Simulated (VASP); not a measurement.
# Al2O3 (R-3) in VASP: notebook

One crystal, Al2O3, is run at these levels: revPBE, revPBE+D2; tasks: relaxation of cell and atoms.

Program: VASP 6.6.1. These are calculated values, not measurements. Logs are shortened: lines on timing, memory, paths and dates and some standing lists are left out, and cuts for length are marked.

**1. Starting point**

The structure is trigonal, space group R-3 (No. 148). The conventional cell has a = 4.798 Å, b = 4.798 Å, c = 13.388 Å, α = 90.00°, β = 90.00°, γ = 120.00°. Al (site symmetry 3) has 6 O at 1.83 to 2.00 Å as nearest neighbours. Al (site symmetry -3) has 6 O at 1.92 Å as nearest neighbours. Al (site symmetry -3) is surrounded by 6 O at 1.91 Å. Around O (site symmetry 1) lie 4 Al at 1.83 to 2.00 Å.

Measurements of this composition are mostly on another form, of space group No. 167.

**2. Relaxation of cell and atoms, revPBE**

INCAR

```
  PREC = Accurate
  ENCUT = 600
  EDIFF = 1E-7
  ISMEAR = -1
  SIGMA = 0.05
  LREAL = F
  LASPH = T
  NELM = 100
  ALGO = Normal
  ISIF = 3
  LWAVE = F
  LCHARG = F
  GGA = RE
  IBRION = 2
  NSW = 40
  EDIFFG = -0.01
```

KPOINTS

```
Automatic mesh
0
Gamma
  5 5 5
```

POSCAR

```
Al2O3
1.0
    2.3988000139      1.3849478338      4.4627087000
   -2.3988000139      1.3849478338      4.4627087000
    0.0000000000     -2.7698956675      4.4627087000
Al O
4 6
Direct
    0.6931981500      0.6931981500      0.6931981500
    0.3068018500      0.3068018500      0.3068018500
    0.5000000000      0.5000000000      0.5000000000
    0.0000000000      0.0000000000      0.0000000000
    0.1079725200      0.3960377100      0.7203614700
    0.2796385300      0.8920274800      0.6039622900
    0.6039622900      0.2796385300      0.8920274800
    0.3960377100      0.7203614700      0.1079725200
    0.7203614700      0.1079725200      0.3960377100
    0.8920274800      0.6039622900      0.2796385300
```

Potentials or basis: VASP PAW PBE potentials, release 64 (Al, O).

Command:

```bash
> cat potpaw_PBE.64/Al/POTCAR potpaw_PBE.64/O/POTCAR > POTCAR
> mpirun -np 1 vasp_std > vasp.out
```

OUTCAR:

```text
PREC = Accurate
   ENCUT = 600
   EDIFF = 1E-7
   ISMEAR = -1
   LREAL = F
   LASPH = T
   NELM = 100
   ISIF = 3
   GGA = RE
   IBRION = 2
   NSW = 40
   EDIFFG = -0.01

 ion  position               nearest neighbor table
   1  0.693  0.693  0.693-   5 1.83   8 1.83   9 1.83  10 2.00   6 2.00   7 2.00   3 2.59   4 2.79
                             4 2.79   4 2.79   2 2.86   2 2.86   2 2.86   3 3.35   3 3.35   3 3.35
   2  0.307  0.307  0.307-  10 1.83   7 1.83   6 1.83   5 2.00   9 2.00   8 2.00   3 2.59   4 2.79
                             4 2.79   4 2.79   1 2.86   1 2.86   1 2.86   3 3.35   3 3.35   3 3.35
   3  0.500  0.500  0.500-   7 1.92   8 1.92   6 1.92   9 1.92   5 1.92  10 1.92   1 2.59   2 2.59
                             2 3.35   1 3.35   2 3.35   2 3.35   1 3.35   1 3.35
   4  0.000  0.000  0.000-   7 1.91   8 1.91   6 1.91   9 1.91   5 1.91  10 1.91   1 2.79   1 2.79
                             2 2.79   2 2.79   1 2.79   2 2.79
   5  0.108  0.396  0.720-   1 1.83   4 1.91   3 1.92   2 2.00
   6  0.280  0.892  0.604-   2 1.83   4 1.91   3 1.92   1 2.00
   7  0.604  0.280  0.892-   2 1.83   4 1.91   3 1.92   1 2.00
   8  0.396  0.720  0.108-   1 1.83   4 1.91   3 1.92   2 2.00
   9  0.720  0.108  0.396-   1 1.83   4 1.91   3 1.92   2 2.00
  10  0.892  0.604  0.280-   2 1.83   4 1.91   3 1.92   1 2.00

  LATTYP: Found a trigonal (rhomboedric) cell.
 ALAT       =     5.2524366679
 COS(alpha) =     0.5828459811

  Lattice vectors:

 A1 = (   2.3988000139,   1.3849478338,   4.4627087000)
 A2 = (  -2.3988000139,   1.3849478338,   4.4627087000)
 A3 = (   0.0000000000,  -2.7698956675,   4.4627087000)

Analysis of symmetry for initial positions (statically):
=====================================================================
 Subroutine PRICEL returns:
 Original cell was already a primitive cell.

 Routine SETGRP: Setting up the symmetry group for a
 trigonal (rhombohedral) supercell.

 Subroutine GETGRP returns: Found  6 space group operations
 (whereof  6 operations were pure point group operations)
 out of a pool of 12 trial point group operations.

The static configuration has the point symmetry S_6 .

Analysis of symmetry for dynamics (positions and initial velocities):
=====================================================================
 Subroutine PRICEL returns:
 Original cell was already a primitive cell.

 Routine SETGRP: Setting up the symmetry group for a
 trigonal (rhombohedral) supercell.

 Subroutine GETGRP returns: Found  6 space group operations
 (whereof  6 operations were pure point group operations)
 out of a pool of 12 trial point group operations.

The dynamic configuration has the point symmetry S_6 .

 Subroutine INISYM returns: Found  6 space group operations
 (whereof  6 operations are pure point group operations),
 and found     1 'primitive' translations

----------------------------------------------------------------------------------------

                                     Primitive cell

  volume of cell :      88.9564

  direct lattice vectors                    reciprocal lattice vectors
     2.398800014  1.384947834  4.462708700     0.208437551  0.120341476  0.074693052
    -2.398800014  1.384947834  4.462708700    -0.208437551  0.120341476  0.074693052
     0.000000000 -2.769895668  4.462708700     0.000000000 -0.240682952  0.074693052

  length of vectors
     5.252436668  5.252436668  5.252436668     0.252006618  0.252006618  0.252006618

  position of ions in fractional coordinates (direct lattice)
     0.693198150  0.693198150  0.693198150
     0.306801850  0.306801850  0.306801850
     0.500000000  0.500000000  0.500000000
     0.000000000  0.000000000  0.000000000
     0.107972520  0.396037710  0.720361470
     0.279638530  0.892027480  0.603962290
     0.603962290  0.279638530  0.892027480
     0.396037710  0.720361470  0.107972520
     0.720361470  0.107972520  0.396037710
     0.892027480  0.603962290  0.279638530

  ion indices of the primitive-cell ions
   primitive index   ion index
                 1           1
                 2           2
                 3           3
                 4           4
                 5           5
                 6           6
                 7           7
                 8           8
                 9           9
                10          10

----------------------------------------------------------------------------------------

 KPOINTS: Automatic mesh

Automatic generation of k-mesh.
 Grid dimensions read from file:
 generate k-points for:    5    5    5

 Generating k-lattice:

  Cartesian coordinates                     Fractional coordinates (reciprocal lattice)
     0.041687510  0.024068295  0.014938610     0.200000000  0.000000000  0.000000000
    -0.041687510  0.024068295  0.014938610     0.000000000  0.200000000  0.000000000
     0.000000000 -0.048136590  0.014938610     0.000000000  0.000000000  0.200000000

  Length of vectors
     0.050401324  0.050401324  0.050401324

  Shift w.r.t. Gamma in fractional coordinates (k-lattice)
     0.000000000  0.000000000  0.000000000

 Subroutine IBZKPT returns following result:
 ===========================================

 Found     23 irreducible k-points:

 Following reciprocal coordinates:
            Coordinates               Weight
  0.000000  0.000000  0.000000      1.000000
  0.200000  0.000000  0.000000      6.000000
  0.400000  0.000000  0.000000      6.000000
  0.200000  0.200000  0.000000      6.000000
  0.400000  0.200000  0.000000      6.000000
 -0.400000 -0.000000 -0.200000      6.000000
[... 15 lines left out ...]
  0.400000  0.400000  0.400000      2.000000
 -0.400000  0.400000  0.400000      6.000000
   k-points           NKPTS =     23   k-points in BZ     NKDIM =     23   number of bands    NBANDS=     30
   number of dos      NEDOS =    301   number of ions     NIONS =     10
   total plane-waves  NPLWV =  74088
   dimension x,y,z NGX =    42 NGY =   42 NGZ =   42
   dimension x,y,z NGXF=    84 NGYF=   84 NGZF=   84
   ions per type =               4   6
   NGX,Y,Z   is equivalent  to a cutoff of  13.29, 13.29, 13.29 a.u.
   NGXF,Y,Z  is equivalent  to a cutoff of  26.59, 26.59, 26.59 a.u.
 SYSTEM =  unknown system
   PREC   = accura    normal or accurate (medium, high low for compatibility)
   ISTART =      0    job   : 0-new  1-cont  2-samecut
   ICHARG =      2    charge: 1-file 2-atom 10-const
   ISPIN  =      1    spin polarized calculation?
   LNONCOLLINEAR =      F non collinear calculations
   LSORBIT =      F    spin-orbit coupling
   LASPH  =      T    aspherical Exc in radial PAW
   ENCUT  =  600.0 eV  44.10 Ry    6.64 a.u.  10.49 10.49 10.49*2*pi/ulx,y,z
   NELM   =    100;   NELMIN=  2; NELMDL= -5     # of ELM steps
   EDIFF  = 0.1E-06   stopping-criterion for ELM
   LREAL  =      F    real-space projection
   EDIFFG = -.1E-01   stopping-criterion for IOM
   NSW    =     40    number of steps for IOM
   IBRION =      2    ionic relax: 0-MD 1-quasi-New 2-CG
   NFREE  =      1    steps in history (QN), initial steepest desc. (CG)
   ISIF   =      3    stress and relaxation
   ISYM   =      2    0-nonsym 1-usesym 2-fastsym
   POTIM  = 0.5000    time-step for ionic-motion
   TEBEG  =    0.0;   TEEND  =   0.0 temperature during run
   PSTRESS=    0.0 pullay stress
   NELECT =      48.0000    total number of electrons
   NUPDOWN=      -1.0000    fix difference up-down
   EMIN   =  10.00;   EMAX   =-10.00  energy-range for DOS
   EFERMI =   0.00;   METHOD = LEGACY
   ISMEAR =    -1;   SIGMA  =   0.05  broadening in eV -4-tet -1-fermi 0-gaus
   EFERMI_NEDOS =   21; number of points for ismear=-14 and -15
   IALGO  =     38    algorithm
   IMIX   =      4    mixing-type and parameters
     AMIX     =   0.40;   BMIX     =  1.00
     AMIX_MAG =   1.60;   BMIX_MAG =  1.00
  volume/ion in A,a.u.               =       8.90        60.03
  Fermi-wavevector in a.u.,A,eV,Ry     =   1.332793  2.518614 24.168548  1.776338
  Thomas-Fermi vector in A             =   2.461701
   LORBIT       =      0    0 simple, 1 ext, 2 COOP (PROOUT), +10 PAW based schemes
   GGA     = RE    functional components
   LHFCALC =     F    Hartree Fock is set to
   AEXX    =    0.0000 exact exchange contribution
   IVDW    =     0    specifies the selected vdW correction
   LEPSILON=     F    determine dielectric tensor
   LRPA    =     F    only Hartree local field effects (RPA)
 conjugate gradient relaxation of ions
 non-spin polarized calculation
  energy-cutoff  :      600.00
  volume of cell :       88.96
 maximum number of plane-waves:      3000
 NGX is ok and might be reduce to    42
   NGX = 21   NGY = 21   NGZ = 21

--------------------------------------- Ionic step        1  -------------------------------------------

 number of electron      47.9999995 magnetization

 Free energy of the ion-electron system (eV)
  ---------------------------------------------------
  ext. energy  EPLUGINS =         0.00000000
  ---------------------------------------------------
  free energy    TOTEN  =       -70.82506054 eV

  energy without entropy =      -70.82506054  energy(sigma->0) =      -70.82506054

------------------------ aborting loop because EDIFF is reached ----------------------------------------

  FORCE on cell =-STRESS in cart. coord.  units (eV):
  Direction    XX          YY          ZZ          XY          YZ          ZX
  --------------------------------------------------------------------------------------
  -------------------------------------------------------------------------------------
  Total        6.1837096      6.1837096      5.9780325      0.0000000      0.0000000      0.0000000
  in kB      111.3736423    111.3736423    107.6692289      0.0000001      0.0000000      0.0000000
  external PRESSURE =     110.1388378 kB  Pullay stress =       0.0000000 kB
[... 113 lines left out ...]
  FREE ENERGIE OF THE ION-ELECTRON SYSTEM (eV)
  ---------------------------------------------------
  free  energy   TOTEN  =       -70.9654832439 eV

  energy  without entropy=      -70.9654832439  energy(sigma->0) =      -70.96548324

[... ionic steps 4 to 8 ...]

--------------------------------------- Ionic step        9  -------------------------------------------

 number of electron      48.0000005 magnetization

------------------------ aborting loop because EDIFF is reached ----------------------------------------

  FORCE on cell =-STRESS in cart. coord.  units (eV):
  Direction    XX          YY          ZZ          XY          YZ          ZX
  --------------------------------------------------------------------------------------
  -------------------------------------------------------------------------------------
  Total        0.0425612      0.0425612      0.0133633      0.0000000      0.0000000      0.0000000
  in kB        0.7298617      0.7298617      0.2291610      0.0000001      0.0000000      0.0000000
  external PRESSURE =       0.5629615 kB  Pullay stress =       0.0000000 kB
[... 73 lines left out ...]
  energy  without entropy=      -70.9714741789  energy(sigma->0) =      -70.97147418

--------------------------------------- Ionic step       11  -------------------------------------------

 number of electron      48.0000005 magnetization

 Free energy of the ion-electron system (eV)
  ---------------------------------------------------
  ext. energy  EPLUGINS =         0.00000000
  ---------------------------------------------------
  free energy    TOTEN  =       -70.97152551 eV

  energy without entropy =      -70.97152551  energy(sigma->0) =      -70.97152551

 E-fermi :   6.2151     XC(G=0): -10.9310

 val. band max:        5.0425115900   @ k =   0.2000   0.2000   0.2000
 cond. band min:      10.6382616759   @ k =   0.0000   0.0000   0.0000
 fundamental gap:      5.5957500859
 Fermi energy:         6.2151291064

 k-point     1 :       0.0000    0.0000    0.0000
  band No.  band energies     occupation
      1     -13.8873      2.00000
      2     -11.7147      2.00000
      3     -11.3921      2.00000
      4     -11.3921      2.00000
      5     -11.3808      2.00000
      6     -11.3808      2.00000
[... 785 lines left out ...]
  FREE ENERGIE OF THE ION-ELECTRON SYSTEM (eV)
  ---------------------------------------------------
  free  energy   TOTEN  =       -70.9715255052 eV

  energy  without entropy=      -70.9715255051  energy(sigma->0) =      -70.97152551

 reached required accuracy - stopping structural energy minimisation
```

It took 6.1 min on 1 thread of AMD EPYC 9R45 (Zen 5), shared host; peak memory 0.26 GiB.

Results:

| Quantity | Value |
| --- | --- |
| Free energy | -70.9715 eV |
| Relaxed volume | 9.35 Å³/atom |
| Relaxed cell | a = 5.349 Å, b = 5.349 Å, c = 5.349 Å, α = 54.17°, β = 54.17°, γ = 54.17° |
| Space group after relaxing (to 0.05 Å) | R-3 (No. 148) |
| Energy gained by relaxing | 14.6 meV/atom |
| Ionic steps | 11 |
| Pressure after relaxing | 0.0 GPa |
| Largest force after relaxing | 0.004 eV/Å |
| Band gap on the k mesh | 5.60 eV, indirect (least direct gap 5.61 eV) |

Forces in eV/Å, atoms in the order of the input:
```
Al   0.000  0.000  0.001
Al   0.000  0.000 -0.001
Al   0.000  0.000  0.000
Al   0.000  0.000  0.000
O   -0.004  0.001  0.002
O   -0.001  0.004 -0.002
O   -0.003 -0.003 -0.002
O    0.003  0.003  0.002
O    0.001 -0.004  0.002
O    0.004 -0.001 -0.002
```

The path:
```csv
step,energy change (eV),largest force (eV/Å),pressure (GPa),volume (Å³)
1,0.0000,0.3201,11.01,88.96
2,-0.0170,0.5662,-8.34,97.06
3,-0.1404,0.1743,0.23,93.01
4,-0.1404,0.1659,0.42,92.92
5,-0.1454,0.0416,0.19,93.25
6,-0.1455,0.0544,0.16,93.30
7,-0.1462,0.0462,-0.09,93.46
8,-0.1462,0.0446,-0.14,93.49
9,-0.1464,0.0207,0.06,93.43
10,-0.1464,0.0156,0.09,93.42
11,-0.1465,0.0044,-0.04,93.47
```

Final structure:
```yaml
crystal:
  lattice:
    - [2.43529, 1.40602, 4.54982]
    - [-2.43529, 1.40602, 4.54982]
    - [0.00000, -2.81204, 4.54982]
  atoms:
    - { symbol: Al, position: [0.69287, 0.69287, 0.69287] }
    - { symbol: Al, position: [0.30713, 0.30713, 0.30713] }
    - { symbol: Al, position: [0.50000, 0.50000, 0.50000] }
    - { symbol: Al, position: [0.00000, 0.00000, 0.00000] }
    - { symbol: O, position: [0.10740, 0.39645, 0.72022] }
    - { symbol: O, position: [0.27978, 0.89260, 0.60355] }
    - { symbol: O, position: [0.60355, 0.27978, 0.89260] }
    - { symbol: O, position: [0.39645, 0.72022, 0.10740] }
    - { symbol: O, position: [0.72022, 0.10740, 0.39645] }
    - { symbol: O, position: [0.89260, 0.60355, 0.27978] }
```

Levels at points of the mesh, in eV from the valence-band top:
| k point | band 22 | band 23 | band 24 | band 25 | band 26 | band 27 |
| --- | --- | --- | --- | --- | --- | --- |
| (0.00, 0.00, 0.00) | -0.07 | -0.02 | -0.02 | 5.60 | 8.76 | 10.49 |

Caveat: the PAW data sets were made with another functional, which shifts forces and pressure a little; an odd mesh through Γ misses points on the zone boundary, where band edges often lie.

**3. Relaxation of cell and atoms, revPBE+D2**

INCAR, as its differences from that of step 2:

```diff
@@ -13,2 +13,3 @@
   GGA = RE
+  IVDW = 1
   IBRION = 2
```

KPOINTS is that of step 2.

POSCAR is that of step 2.

Potentials or basis: VASP PAW PBE potentials, release 64 (Al, O).

Command:

```bash
> cat potpaw_PBE.64/Al/POTCAR potpaw_PBE.64/O/POTCAR > POTCAR
> mpirun -np 1 vasp_std > vasp.out
```

Run time: 4.6 min. Hardware: 1 thread of AMD EPYC 9R45 (Zen 5), shared host; peak memory 0.25 GiB.

Results (log left out):

```
Free energy                            : -74.4776 eV
Relaxed volume                         : 9.01 Å³/atom
Relaxed cell                           : a = 5.252 Å, b = 5.252 Å, c = 5.252 Å, α = 54.81°, β = 54.81°, γ = 54.81°
Space group after relaxing (to 0.05 Å) : R-3 (No. 148)
Energy gained by relaxing              : 5.4 meV/atom
Ionic steps                            : 8
Pressure after relaxing                : 0.1 GPa
Largest force after relaxing           : 0.010 eV/Å
Band gap on the k mesh                 : 5.86 eV, direct
Dispersion energy per atom             : -0.359 eV
```

Forces in eV/Å, atoms in the order of the input:
```
Al   0.000  0.000  0.010
Al   0.000  0.000 -0.010
Al   0.000  0.000  0.000
Al   0.000  0.000  0.000
O    0.000 -0.002 -0.002
O   -0.002 -0.001  0.002
O    0.001 -0.001  0.002
O   -0.001  0.001 -0.002
O    0.002  0.001 -0.002
O    0.000  0.002  0.002
```

Stress tensor (GPa, compression positive):
```
0.07 0.00 0.00
0.00 0.07 0.00
0.00 0.00 0.15
```

The path:
```
step  energy change (eV)  largest force (eV/Å)  pressure (GPa)  volume (Å³)
   1              0.0000                0.4484            4.63        88.96
   2             -0.0104                0.2552           -5.21        92.31
   3             -0.0422                0.1977           -0.83        90.72
   4             -0.0500                0.1235           -0.36        90.41
   5             -0.0516                0.0799            0.01        90.18
   6             -0.0531                0.0476            0.02        90.11
   7             -0.0532                0.0459            0.02        90.09
   8             -0.0536                0.0100            0.10        90.08
```

Final structure:
```
CELL_PARAMETERS angstrom
2.41758 1.39579 4.44907
-2.41758 1.39579 4.44907
0.00000 -2.79158 4.44907
ATOMIC_POSITIONS crystal
Al 0.69558 0.69558 0.69558
Al 0.30442 0.30442 0.30442
Al 0.50000 0.50000 0.50000
Al 0.00000 0.00000 0.00000
O 0.10722 0.39710 0.72420
O 0.27580 0.89278 0.60290
O 0.60290 0.27580 0.89278
O 0.39710 0.72420 0.10722
O 0.72420 0.10722 0.39710
O 0.89278 0.60290 0.27580
```

Levels at points of the mesh, in eV from the valence-band top:
```
           k point  band 22  band 23  band 24  band 25  band 26  band 27
(0.00, 0.00, 0.00)    -0.08    -0.08     0.00     5.86     8.87    10.82
```

Caveat: the PAW data sets were made with another functional, which shifts forces and pressure a little.
